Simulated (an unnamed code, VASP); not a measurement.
## SnS in VASP and in the unnamed code

```
Sn S
1.0
     0.00000    2.92226    2.92226
     2.92226    0.00000    2.92226
     2.92226    2.92226    0.00000
Sn S
1 1
Direct
  0.50000 0.50000 0.50000
  0.00000 0.00000 0.00000
```

Alike in both runs: functional PBE; k mesh 8 × 8 × 8; occupations gaussian, width 0.02 eV; no spin polarisation.

The unnamed code relaxed the structure, and its values are those at the end. VASP's run is a single point on that final structure, the one shown.

```csv
,VASP,unnamed code
version,VASP 6.6.1,unnamed code
potentials or method,"VASP PAW PBE potentials, release 64 (Sn_d, S)","scalar-relativistic, plane waves, PAW"
plane-wave cutoff (eV),520,420
valence electrons in the cell,20,20
```

```tsv
	VASP	unnamed code	unnamed code less VASP
gap on the k mesh at the Fermi level (eV)	0.52	0.52	+0.001
least direct gap on the mesh (eV)	0.52	0.52	+0.001
pressure (GPa)	-0.1	0.0	+0.07
```

Caveats: spin-orbit coupling is left out, which moves the levels of the heavy elements. A k mesh can miss the band edges.

Cost of the runs:

|  | VASP | unnamed code |
| --- | --- | --- |
| wall time | not given | 6.7 s |
| run on | 1 core | 1 thread |
| processor | Intel Xeon 6975P-C (Granite Rapids) | Arm Neoverse V1 |
| launch command | `mpirun -np 1 vasp_std > vasp.out` | `dft run input.yaml --threads 1 --pin off --max-ram 2560MiB --backend cpu --events-out ev --progress --plain --runs-dir out` |

Each time is that of a single run on a shared host, so it is rough. The unnamed code's time covers its whole relaxation, of 5 steps. The unnamed code was a development build. These times show the scale of the cost.
